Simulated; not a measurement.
# WO3: a relaxation, part 3 of 3

The task: find the equilibrium cell of WO3.

DFT PBE, scalar-relativistic, plane waves, PAW. Earlier steps stand in the parts before.

### Step 4. The relaxation

The input, input.yaml:

```yaml
crystal:
  lattice:
    - [5.3211187627, 0.0, 0.0]
    - [0.0, 5.3211187627, 0.0]
    - [0.0, 0.0, 7.993506021]
  atoms:
    - { symbol: W, position: [0.5, 0.0, 0.2837371319] }
    - { symbol: W, position: [0.0, 0.5, 0.2162628681] }
    - { symbol: W, position: [0.0, 0.5, 0.7162628681] }
    - { symbol: W, position: [0.5, 0.0, 0.7837371319] }
    - { symbol: O, position: [0.2251598798, 0.7748401202, 0.25] }
    - { symbol: O, position: [0.7251598798, 0.7251598798, 0.25] }
    - { symbol: O, position: [0.7748401202, 0.2251598798, 0.25] }
    - { symbol: O, position: [0.2748401202, 0.2748401202, 0.25] }
    - { symbol: O, position: [0.2748401202, 0.7251598798, 0.75] }
    - { symbol: O, position: [0.7748401202, 0.7748401202, 0.75] }
    - { symbol: O, position: [0.7251598798, 0.2748401202, 0.75] }
    - { symbol: O, position: [0.2251598798, 0.2251598798, 0.75] }
    - { symbol: O, position: [0.5, 0.0, 0.0032040706] }
    - { symbol: O, position: [0.0, 0.5, 0.4967959294] }
    - { symbol: O, position: [0.0, 0.5, 0.9967959294] }
    - { symbol: O, position: [0.5, 0.0, 0.5032040706] }
basis:
  ecutwfc: 420
kpoints:
  mp_grid: { grid: [6, 6, 4] }
hamiltonian:
  xc: pbe
scf:
  occupations: { method: gaussian, width: 0.02 }
output:
  forces: true
  stress: true
  eigenvalues: true
relax:
  adjacent_minimum: "off"
  f_tol: 0.005
  max_steps: 80
  cell: { stress_tol: 0.05 }
```

Run with:

```bash
$ dft run input.yaml --threads 4 --pin off --max-ram 9216MiB --backend cpu --events-out ev --progress --plain --runs-dir out
```

Standard output:

```text
Warning: RAYON_NUM_THREADS=4 ignored (pool sized by the plan → 4); use --threads N
Engine: dft, x86_64-unknown-linux-gnu
Pseudopotentials: kind: paw
Pseudopotential: W, paw, valence charge 14, recommended cutoff 420 eV (normal), W.paw
Pseudopotential: O, paw, valence charge 6, recommended cutoff 420 eV (normal), O.paw
Functional definition: PBE
  parameter kappa = 0.804
  parameter beta = 0.06672455060314922
  exchange = pbe_x(kappa = kappa, mu = beta*pi^2/3)
  correlation = pbe_c(beta = beta)
Crystal: 16 atoms, lattice volume = 226.331 Å³
Basis set: ecut = 420 eV, 4387 PW (Γ), exchange–correlation on 72×72×108 points (8 copies of the dense FFT grid, shifted against one another)
Bands: 80, of which v1, the nominal top of the filled ones, is band 64 counted from 1 (63 counted from 0)
Symmetry: 16 space group operations
Space group: P4/ncc (ITA 130), of the structure as read, at distance tolerance 6.1e-5 Å
k-points: 30 of 144
Non-local potential: W, projectors of the file, l = 0: 3, l = 1: 2, l = 2: 2, l = 3: 1
Non-local potential: O, projectors of the file, l = 0: 2, l = 1: 2, l = 2: 1
PAW form: soft (Blöchl's): semilocal exchange-correlation on the pseudo side does not see the compensation charge
PAW one-centre angular grid: W, 590 points (default); XC on 64 Gauss nodes
PAW one-centre angular grid: O, 110 points (default); XC on 64 Gauss nodes
Initial density: superposition of atomic densities (neutral atoms: chi_scale 0, normalization atom), corrected by the library's trained network
Initial wavefunctions: pseudopotential atomic-orbital guess
Functional: x = pbe(κ = 0.804, μ = 0.2195149727645171), c = pbe(β = 0.06672455060314922)
SCF iter   1: F=—  HF=-48353.557318 eV  |F-HF|=—  |Δ(HF+E_count)|=         —  Δρ=2.83e-3  dr2=1.03e-2  ethr=1.77e-3  ⟨swp⟩=6.0  Hψ=9036  notcnv=0  defer=117
preconditioner: auto → Resta (q_TF=auto, 2.481 Å⁻¹)  ε∞=5.6  [insulator: Δε(μ)=0.814 eV  Ē_g=11.232 eV  σ=0.020 eV  W_gap=1.00  n_scr=50 (ndim 8)  ℏωp=24.2 eV  f_vac=0.196  D(μ)=0.00/eV (n_scr^D=0)  ε∞_Penn≈5.6]
SCF iter   2: F=—  HF=-48353.557889 eV  |F-HF|=—  |Δ(HF+E_count)|=   5.71e-4  Δρ=1.66e-3  dr2=2.80e-3  ethr=8.03e-6  ⟨swp⟩=2.0  Hψ=4579  notcnv=0  defer=271
SCF iter   3: F=—  HF=-48353.558651 eV  |F-HF|=—  |Δ(HF+E_count)|=   7.62e-4  Δρ=7.67e-4  dr2=1.30e-3  ethr=2.19e-6  ⟨swp⟩=2.0  Hψ=3494  notcnv=0  defer=271
SCF iter   4: F=—  HF=-48353.558608 eV  |F-HF|=—  |Δ(HF+E_count)|=   4.31e-5  Δρ=1.43e-4  dr2=3.93e-5  ethr=1.02e-6  ⟨swp⟩=2.0  Hψ=3240  notcnv=0  defer=271
SCF iter   5: F=—  HF=-48353.559664 eV  |F-HF|=—  |Δ(HF+E_count)|=   1.06e-3  Δρ=8.38e-5  dr2=1.50e-5  ethr=3.07e-8  ⟨swp⟩=2.0  Hψ=3697  notcnv=0  defer=271
SCF iter   6: F=—  HF=-48353.559666 eV  |F-HF|=—  |Δ(HF+E_count)|=   1.63e-6  Δρ=3.97e-5  dr2=2.97e-6  ethr=1.17e-8  ⟨swp⟩=2.0  Hψ=3543  notcnv=0  defer=271
SCF iter   7: F=—  HF=-48353.559666 eV  |F-HF|=—  |Δ(HF+E_count)|=   1.14e-7  Δρ=9.98e-6  dr2=3.76e-7  ethr=2.32e-9  ⟨swp⟩=2.1  Hψ=3000  notcnv=0  defer=271
SCF iter   8: F=-48353.559666 eV  HF=-48353.559666 eV  |F-HF|=1.26e-8  |Δ(HF+E_count)|=   2.48e-7  Δρ=2.35e-6  dr2=1.95e-8  ethr=7.81e-11  ⟨swp⟩=11.0  Hψ=9888  notcnv=0
SCF 1 converged in 8 iterations: F = -48353.559666 eV  dr2 = 1.95e-8
relax step   1: F+E_penalty+E_count = -48353.55966616 eV  Δ(F+E_penalty+E_count) = +0.000e0 eV  max|allowed force component| = 2.755e-2 eV/Å  Δτ_max = 0.0000 Å  P = +0.164 GPa  Ω = 226.331 Å³  (8 SCF iters, dr2 threshold 1.00e-7 eV, accepted)
Crystal: 16 atoms, lattice volume = 226.673 Å³
Basis set: ecut = 420 eV, 4403 PW (Γ), exchange–correlation on 72×72×108 points (8 copies of the dense FFT grid, shifted against one another)
Initial density: handed on by an earlier stage of this run
Initial wavefunctions: those handed on with the density
iter 1 solved again at ethr=3.65e-7 eV; its pass at ethr=3.10e-3 eV (dr2=4.67e-4 eV) is discarded
SCF iter   1: F=—  HF=-48353.558051 eV  |F-HF|=—  |Δ(HF+E_count)|=         —  Δρ=4.81e-4  dr2=4.27e-4  ethr=3.65e-7  ⟨swp⟩=3.0  Hψ=9043  notcnv=0
preconditioner: auto → Resta (q_TF=auto, 2.480 Å⁻¹)  ε∞=5.6  [insulator: Δε(μ)=0.813 eV  Ē_g=11.226 eV  σ=0.020 eV  W_gap=1.00  n_scr=50 (ndim 8)  ℏωp=24.2 eV  f_vac=0.199  D(μ)=0.00/eV (n_scr^D=0)  ε∞_Penn≈5.6]
SCF iter   2: F=—  HF=-48353.557984 eV  |F-HF|=—  |Δ(HF+E_count)|=   6.62e-5  Δρ=2.27e-4  dr2=9.16e-5  ethr=3.34e-7  ⟨swp⟩=2.0  Hψ=3737  notcnv=0
SCF iter   3: F=—  HF=-48353.559016 eV  |F-HF|=—  |Δ(HF+E_count)|=   1.03e-3  Δρ=1.01e-4  dr2=1.61e-5  ethr=7.16e-8  ⟨swp⟩=2.0  Hψ=3619  notcnv=0
SCF iter   4: F=—  HF=-48353.559014 eV  |F-HF|=—  |Δ(HF+E_count)|=   2.04e-6  Δρ=1.82e-5  dr2=9.42e-7  ethr=1.26e-8  ⟨swp⟩=2.5  Hψ=4047  notcnv=0
SCF iter   5: F=-48353.559013 eV  HF=-48353.559014 eV  |F-HF|=1.81e-7  |Δ(HF+E_count)|=   5.64e-8  Δρ=1.28e-5  dr2=3.66e-7  ethr=3.18e-10  ⟨swp⟩=7.9  Hψ=10163  notcnv=0
SCF 2 converged in 5 iterations: F = -48353.559013 eV  dr2 = 3.66e-7
relax step   2: F+E_penalty+E_count = -48353.55901346 eV  Δ(F+E_penalty+E_count) = +6.527e-4 eV  max|allowed force component| = 6.178e-2 eV/Å  Δτ_max = 0.0019 Å  P = -0.026 GPa  Ω = 226.673 Å³  energy of the carried Pulay correction = -1.349e-3 eV  (5 SCF iters, dr2 threshold 4.07e-7 eV, accepted)
Crystal: 16 atoms, lattice volume = 226.931 Å³
iter 1 solved again at ethr=2.92e-7 eV; its pass at ethr=3.10e-3 eV (dr2=3.74e-4 eV) is discarded
SCF iter   1: F=—  HF=-48353.557616 eV  |F-HF|=—  |Δ(HF+E_count)|=         —  Δρ=4.36e-4  dr2=3.60e-4  ethr=2.92e-7  ⟨swp⟩=3.0  Hψ=9752  notcnv=0
preconditioner: auto → Resta (q_TF=auto, 2.480 Å⁻¹)  ε∞=5.6  [insulator: Δε(μ)=0.812 eV  Ē_g=11.226 eV  σ=0.020 eV  W_gap=1.00  n_scr=50 (ndim 8)  ℏωp=24.2 eV  f_vac=0.199  D(μ)=0.00/eV (n_scr^D=0)  ε∞_Penn≈5.6]
SCF iter   2: F=—  HF=-48353.557575 eV  |F-HF|=—  |Δ(HF+E_count)|=   4.03e-5  Δρ=2.28e-4  dr2=7.36e-5  ethr=2.81e-7  ⟨swp⟩=2.0  Hψ=3679  notcnv=0
SCF iter   3: F=—  HF=-48353.558599 eV  |F-HF|=—  |Δ(HF+E_count)|=   1.02e-3  Δρ=1.05e-4  dr2=1.19e-5  ethr=5.75e-8  ⟨swp⟩=2.0  Hψ=3663  notcnv=0
SCF iter   4: F=—  HF=-48353.558600 eV  |F-HF|=—  |Δ(HF+E_count)|=   8.34e-7  Δρ=1.61e-5  dr2=4.95e-7  ethr=9.33e-9  ⟨swp⟩=2.2  Hψ=3458  notcnv=0
SCF iter   5: F=-48353.558600 eV  HF=-48353.558600 eV  |F-HF|=1.40e-8  |Δ(HF+E_count)|=   1.55e-7  Δρ=5.70e-6  dr2=8.70e-8  ethr=1.86e-10  ⟨swp⟩=8.0  Hψ=9953  notcnv=0
SCF 3 converged in 5 iterations: F = -48353.558600 eV  dr2 = 8.70e-8
relax step   3: F+E_penalty+E_count = -48353.55860043 eV  Δ(F+E_penalty+E_count) = +4.130e-4 eV  max|allowed force component| = 5.677e-2 eV/Å  Δτ_max = 0.0020 Å  P = -0.078 GPa  Ω = 226.931 Å³  energy of the carried Pulay correction = -2.369e-3 eV  (5 SCF iters, dr2 threshold 2.39e-7 eV, accepted)
[... 9 lines left out ...]
relax step   4: F+E_penalty+E_count = -48353.55826017 eV  Δ(F+E_penalty+E_count) = +3.403e-4 eV  max|allowed force component| = 7.508e-3 eV/Å  Δτ_max = 0.0038 Å  P = -0.057 GPa  Ω = 227.112 Å³  energy of the carried Pulay correction = -3.082e-3 eV  (5 SCF iters, dr2 threshold 2.01e-7 eV, accepted)
[... 10 lines left out ...]
relax step   5: F+E_penalty+E_count = -48353.55856847 eV  Δ(F+E_penalty+E_count) = -3.083e-4 eV  max|allowed force component| = 3.973e-3 eV/Å  Δτ_max = 0.0005 Å  P = +0.048 GPa  Ω = 227.035 Å³  energy of the carried Pulay correction = -2.778e-3 eV  (6 SCF iters, dr2 threshold 9.58e-9 eV, accepted)
[... 9 lines left out ...]
relax step   6: F+E_penalty+E_count = -48353.55843541 eV  Δ(F+E_penalty+E_count) = +1.331e-4 eV  max|allowed force component| = 1.227e-3 eV/Å  Δτ_max = 0.0003 Å  P = +0.001 GPa  Ω = 227.072 Å³  energy of the carried Pulay correction = -2.924e-3 eV  (5 SCF iters, dr2 threshold 1.28e-8 eV, accepted)
[... 10 lines left out ...]
relax step   7: F+E_penalty+E_count = -48353.56131884 eV  Δ(F+E_penalty+E_count) = -2.883e-3 eV  max|allowed force component| = 1.167e-3 eV/Å  Δτ_max = 0.0000 Å  P = +0.024 GPa  Ω = 227.072 Å³  stress off target by 6.02e-2 GPa  SCF on the basis re-selected at this cell (its energy is not comparable with the rows above)  (6 SCF iters)
[... 12 lines left out ...]
relax step   8: F+E_penalty+E_count = -48353.56075630 eV  Δ(F+E_penalty+E_count) = +5.625e-4 eV  max|allowed force component| = 1.808e-3 eV/Å  Δτ_max = 0.0036 Å  P = +0.001 GPa  Ω = 227.223 Å³  energy of the carried Pulay correction = -5.971e-4 eV  (7 SCF iters, dr2 threshold 9.07e-9 eV, accepted)
iter 1 solved again at ethr=2.63e-8 eV; its pass at ethr=3.10e-3 eV (dr2=3.36e-5 eV) is discarded
SCF iter   1: F=—  HF=-48353.560202 eV  |F-HF|=—  |Δ(HF+E_count)|=         —  Δρ=2.97e-5  dr2=1.42e-7  ethr=2.63e-8  ⟨swp⟩=4.0  Hψ=17703  notcnv=0
preconditioner: auto → Resta (q_TF=auto, 2.479 Å⁻¹)  ε∞=5.6  [insulator: Δε(μ)=0.801 eV  Ē_g=11.234 eV  σ=0.020 eV  W_gap=1.00  n_scr=50 (ndim 8)  ℏωp=24.1 eV  f_vac=0.200  D(μ)=0.00/eV (n_scr^D=0)  ε∞_Penn≈5.6]
SCF iter   2: F=—  HF=-48353.561299 eV  |F-HF|=—  |Δ(HF+E_count)|=   1.10e-3  Δρ=1.62e-5  dr2=1.23e-7  ethr=1.11e-10  ⟨swp⟩=3.2  Hψ=5990  notcnv=0
SCF iter   3: F=—  HF=-48353.561306 eV  |F-HF|=—  |Δ(HF+E_count)|=   6.85e-6  Δρ=1.12e-5  dr2=1.53e-8  ethr=9.61e-11  ⟨swp⟩=2.1  Hψ=3399  notcnv=0
SCF iter   4: F=—  HF=-48353.561316 eV  |F-HF|=—  |Δ(HF+E_count)|=   9.46e-6  Δρ=3.43e-6  dr2=1.65e-9  ethr=1.20e-11  ⟨swp⟩=2.0  Hψ=3185  notcnv=0
SCF iter   5: F=-48353.561317 eV  HF=-48353.561317 eV  |F-HF|=1.46e-11  |Δ(HF+E_count)|=   9.87e-7  Δρ=2.16e-7  dr2=8.77e-11  ethr=1.00e-12  ⟨swp⟩=4.1  Hψ=10776  notcnv=0
SCF 9 converged in 5 iterations: F = -48353.561317 eV  dr2 = 8.77e-11
relax step   9: F+E_penalty+E_count = -48353.56131669 eV  Δ(F+E_penalty+E_count) = -5.604e-4 eV  max|allowed force component| = 1.809e-3 eV/Å  Δτ_max = 0.0000 Å  P = +0.004 GPa  Ω = 227.223 Å³  stress off target by 5.51e-3 GPa  SCF on the basis re-selected at this cell (its energy is not comparable with the rows above)  (5 SCF iters)
basis re-selected at this cell: Δ(F+E_penalty+E_count) = -5.604e-4 eV, ΔP = +0.002 GPa vs the last step (what re-selecting the basis moved, of the pressure what is left beyond the Pulay correction that the steps carried, after the strain that the cell walked since its last selection, with what the two solves' SCF thresholds leave and, on support functions, any second-order correction that the steps lacked; it is no measure of the basis error at this ecutwfc). This SCF's stress stands 5.51e-3 GPa from its target on what of the cell is left free (relax.cell.stress_tol is 5.00e-2 GPa) and its largest allowed force component is 1.81e-3 eV/Å (relax.f_tol is 5.00e-3 eV/Å): within both
SCF converged after 5 iterations
Free energy (F): -48353.561317 eV
Harris-Foulkes:  -48353.561317 eV  (|F-HF|=1.46e-11)
Internal energy: -48353.561317 eV  (E = F + TS)
E sigma→0 (E₀):  -48353.561317 eV
Fermi energy:    6.107361 eV
--- Per-component energies (eV) ---
  E_band       = -1439.116679
  E_kinetic    = 3873.755876
  E_local      = -10962.205543  (includes V_loc(G=0)·N_el)
  E_nonlocal   = 566.502320
  E_hartree    = 4034.640903
  E_xc         = -1938.924541
  E_vxc        = -2064.901771  (∫ρ·V_xc dr)
  E_paw        = -36141.996387  (= ΣΔE_a)
  E_vpaw       = -921.578858  (= ΣTr[D̂ρ^β])
  E_aug_tail   = 0.029095  (compensation charges beyond the density's cutoff)
  E_ewald      = -7785.363040
  E_smearing   = -0.000000  (= −TS)
  E_closure    = -0.000000  (closes the sum)
  Σ components = -48353.561317   (vs F -48353.561317, Δ=0.00e0)
--- Forces (eV/Å), atoms counted from 1 ---
  atom   1  W      0.00000000     0.00000000     0.00114871
  atom   2  W      0.00000000    -0.00000000    -0.00114871
  atom   3  W      0.00000000     0.00000000    -0.00114871
  atom   4  W      0.00000000    -0.00000000     0.00114871
  atom   5  O      0.00019490    -0.00019490    -0.00000000
  atom   6  O      0.00019490     0.00019490     0.00000000
  atom   7  O     -0.00019490     0.00019490    -0.00000000
  atom   8  O     -0.00019490    -0.00019490    -0.00000000
  atom   9  O     -0.00019490     0.00019490     0.00000000
  atom  10  O     -0.00019490    -0.00019490     0.00000000
  atom  11  O      0.00019490    -0.00019490    -0.00000000
  atom  12  O      0.00019490     0.00019490     0.00000000
  atom  13  O      0.00000000     0.00000000    -0.00180886
  atom  14  O      0.00000000     0.00000000     0.00180886
  atom  15  O      0.00000000     0.00000000     0.00180886
  atom  16  O      0.00000000     0.00000000    -0.00180886
  max |Σ_I F_I| component: 1.73e-18 eV/Å
--- Stress (GPa, compression-positive) ---
        0.005507       0.000000       0.000000
        0.000000       0.005507       0.000000
        0.000000       0.000000      -0.000243
  P = ⅓ Tr σ = 0.0036 GPa (0.036 kbar)
--- Band table (eV; the first three rows and the last of 30) ---
  k-point 0: bands = ["-68.9380", "-68.9379", "-68.9374", "-68.9373", "-33.3128", "-33.3085", "-33.2770", "-33.2734", "-33.2113", "-33.2113", "-33.2093", "-33.2093", "-33.1419", "-33.1419", "-33.1404", "-33.1404", "-12.5658", "-12.3503", "-11.7811", "-11.7696", "-11.7639", "-11.6016", "-10.9314", "-10.8612", "-10.6589", "-10.6589", "-10.6450", "-10.6450", "-1.1822", "-1.1818", "-0.9112", "-0.8909", "-0.4535", "-0.3696", "0.3158", "0.3831", "0.4942", "0.4942", "1.7494", "1.7494", "2.4885", "2.4885", "2.5845", "2.9613", "2.9613", "3.0275", "3.0275", "3.0974", "3.0974", "3.2015", "3.6177", "4.2156", "4.2603", "4.2603", "4.4474", "4.6176", "4.7307", "4.7307", "4.7551", "4.7551", "5.4534", "5.4534", "5.7036", "5.7067", "6.5078", "6.5104", "7.5642", "7.5642", "9.5122", "9.5122", "10.4707", "10.5676", "10.5707", "10.7472", "10.7472", "11.2873", "11.2873", "11.6742", "11.6753", "12.1952"]
  k-point 1: bands = ["-68.9380", "-68.9379", "-68.9374", "-68.9374", "-33.3076", "-33.3034", "-33.2823", "-33.2786", "-33.2110", "-33.2110", "-33.2096", "-33.2096", "-33.1417", "-33.1417", "-33.1406", "-33.1406", "-12.5225", "-12.3719", "-11.7794", "-11.7712", "-11.6475", "-11.5273", "-11.0582", "-11.0076", "-10.6569", "-10.6569", "-10.6471", "-10.6471", "-1.1821", "-1.1820", "-0.8925", "-0.8906", "-0.1300", "0.1302", "0.3254", "0.3731", "0.6220", "0.6220", "1.4665", "1.4665", "2.0299", "2.5510", "2.5510", "2.6046", "2.9082", "2.9082", "3.0616", "3.0616", "3.1556", "3.1556", "3.6756", "4.0407", "4.4074", "4.4074", "4.4720", "4.5924", "4.7306", "4.7306", "4.7552", "4.7552", "5.3035", "5.3035", "5.7041", "5.7067", "6.5083", "6.5101", "7.8780", "7.8780", "9.2464", "9.2464", "10.5681", "10.5702", "10.7932", "10.7932", "11.1568", "11.1686", "11.1686", "11.6745", "11.6752", "12.4767"]
  k-point 2: bands = ["-68.9380", "-68.9380", "-68.9374", "-68.9374", "-33.2950", "-33.2950", "-33.2910", "-33.2910", "-33.2103", "-33.2103", "-33.2103", "-33.2103", "-33.1412", "-33.1412", "-33.1412", "-33.1412", "-12.4363", "-12.4363", "-11.7753", "-11.7753", "-11.3522", "-11.3522", "-11.3090", "-11.3090", "-10.6520", "-10.6520", "-10.6520", "-10.6520", "-1.1820", "-1.1820", "-0.8899", "-0.8899", "0.3491", "0.3491", "0.8702", "0.8702", "0.9808", "0.9808", "0.9808", "0.9808", "1.2882", "1.2882", "2.7514", "2.7514", "2.7514", "2.7514", "3.1041", "3.1041", "3.1041", "3.1041", "3.8293", "3.8293", "4.5316", "4.5316", "4.7181", "4.7181", "4.7181", "4.7181", "4.9004", "4.9004", "4.9004", "4.9004", "5.7055", "5.7055", "6.5093", "6.5093", "8.5834", "8.5834", "8.5834", "8.5834", "10.5692", "10.5692", "10.9463", "10.9463", "10.9463", "10.9463", "11.6750", "11.6750", "12.2569", "12.2569"]
  k-point 29: bands = ["-68.9377", "-68.9377", "-68.9377", "-68.9377", "-33.2930", "-33.2930", "-33.2930", "-33.2930", "-33.2142", "-33.2142", "-33.2142", "-33.2142", "-33.1377", "-33.1377", "-33.1377", "-33.1377", "-12.0874", "-12.0874", "-12.0874", "-12.0874", "-11.3111", "-11.3111", "-11.3111", "-11.3111", "-10.7061", "-10.7061", "-10.7061", "-10.7061", "-1.0775", "-1.0775", "-1.0775", "-1.0775", "0.9426", "0.9426", "0.9426", "0.9426", "1.0881", "1.0881", "1.0881", "1.0881", "2.3637", "2.3637", "2.3637", "2.3637", "2.8489", "2.8489", "2.8489", "2.8489", "3.3943", "3.3943", "3.3943", "3.3943", "3.7841", "3.7841", "3.7841", "3.7841", "4.2158", "4.2158", "4.2158", "4.2158", "4.8644", "4.8644", "4.8644", "4.8644", "8.6639", "8.6639", "8.6639", "8.6639", "9.7057", "9.7057", "9.7057", "9.7057", "10.9153", "10.9153", "10.9153", "10.9153", "12.1213", "12.1213", "12.1213", "12.1213"]
--- Relaxed structure (7 steps of the walk, 7 accepted, 2 SCFs on fresh bases) ---
  F+E_penalty+E_count = -48353.56131669 eV   max|allowed force component| = 1.809e-3 eV/Å   (the final SCF, on the basis selected at the relaxed cell)
  cell:  # Å, volume = 227.2225 Å³
    - [5.318947523498446, -3.941307495578505e-36, 0.0]
    - [5.255076660771341e-36, 5.318947523498446, 0.0]
    - [0.0, 0.0, 8.031561990761633]
  atoms:
    - { symbol: W, position: [0.5, -1.2734659533507693e-21, 0.28460692708214336] }
    - { symbol: W, position: [-5.7305967900784535e-21, 0.5, 0.2153930729178567] }
    - { symbol: W, position: [-5.7305967900784565e-21, 0.5, 0.7153930729178566] }
    - { symbol: W, position: [0.5, -1.2734659533507597e-21, 0.7846069270821433] }
    - { symbol: O, position: [0.2260348402350407, 0.7739651597649593, 0.25] }
    - { symbol: O, position: [0.7260348402350406, 0.7260348402350406, 0.25] }
    - { symbol: O, position: [0.7739651597649593, 0.2260348402350407, 0.25] }
    - { symbol: O, position: [0.2739651597649593, 0.2739651597649593, 0.25] }
    - { symbol: O, position: [0.2739651597649593, 0.7260348402350406, 0.7499999999999999] }
    - { symbol: O, position: [0.7739651597649593, 0.7739651597649593, 0.7499999999999999] }
    - { symbol: O, position: [0.7260348402350406, 0.2739651597649593, 0.7499999999999999] }
    - { symbol: O, position: [0.2260348402350407, 0.2260348402350407, 0.7499999999999999] }
    - { symbol: O, position: [0.5, -1.273465953350762e-21, 0.0026984278910366644] }
    - { symbol: O, position: [-5.730596790078449e-21, 0.5, 0.4973015721089633] }
    - { symbol: O, position: [-5.730596790078445e-21, 0.5, 0.9973015721089632] }
    - { symbol: O, position: [0.5, -1.2734659533507738e-21, 0.5026984278910366] }
```

Wall time 2.6 min (4 threads of Intel Xeon at 2.70GHz, shared host); peak memory 0.97 GiB.

Step by step:

| step | E - E(step 1) (eV/cell) | largest force component (eV/Å) | pressure (GPa) | volume (Å³) |
| --- | --- | --- | --- | --- |
| 1 | 0.0000 | 0.0275 | 0.16 | 226.33 |
| 2 | 0.0007 | 0.0618 | -0.03 | 226.67 |
| 3 | 0.0011 | 0.0568 | -0.08 | 226.93 |
| 4 | 0.0014 | 0.0075 | -0.06 | 227.11 |
| 5 | 0.0011 | 0.0040 | 0.05 | 227.04 |
| 6 | 0.0012 | 0.0012 | 0.00 | 227.07 |
| 7 | -0.0017 | 0.0012 | 0.02 | 227.07 |
| 8 | -0.0011 | 0.0018 | 0.00 | 227.22 |
| 9 | -0.0017 | 0.0018 | 0.00 | 227.22 |

Step 1 is the start. Steps 7, 9 each repeat the geometry before them on a plane-wave basis chosen anew, so the energy can jump there without any move.

|  | before | after | change |
| --- | --- | --- | --- |
| a (Å) | 5.321 | 5.319 | 0.0 % |
| b (Å) | 5.321 | 5.319 | 0.0 % |
| c (Å) | 7.994 | 8.032 | +0.5 % |
| volume (Å³/atom) | 14.15 | 14.20 | +0.4 % |
| shortest distance (Å) | 1.754 | 1.752 | -0.2 % |
| space group (0.01 Å) | P4/ncc | P4/ncc | same |

The run keeps the 16 symmetry operations of the start, so it could not have lowered the symmetry.

### Step 5. Summary of results

This closing draws on all 3 parts. Changes of volume or cell count from the first structure of part 1.

| quantity | value |
| --- | --- |
| relaxed cell | a = 5.319 Å, b = 5.319 Å, c = 8.032 Å, α = 90.00°, β = 90.00°, γ = 90.00° |
| space group (0.01 Å) | P4/ncc (No. 130) |
| volume | 14.20 Å³/atom |
| formation energy (elements from runs with the same settings, not shown) | -2.17 eV/atom |
| gap on the mesh | 0.80 eV |

In words: Relaxation raised the volume by 3.3 %. The shape changed too: the edges of the input's cell moved by +0.6, +0.6, +2.1 %. Spin-orbit coupling is left out, which matters for the bands of W.

These are semilocal Kohn-Sham gaps, which aren't the measured quantity. Such gaps usually fall short of the measured ones.
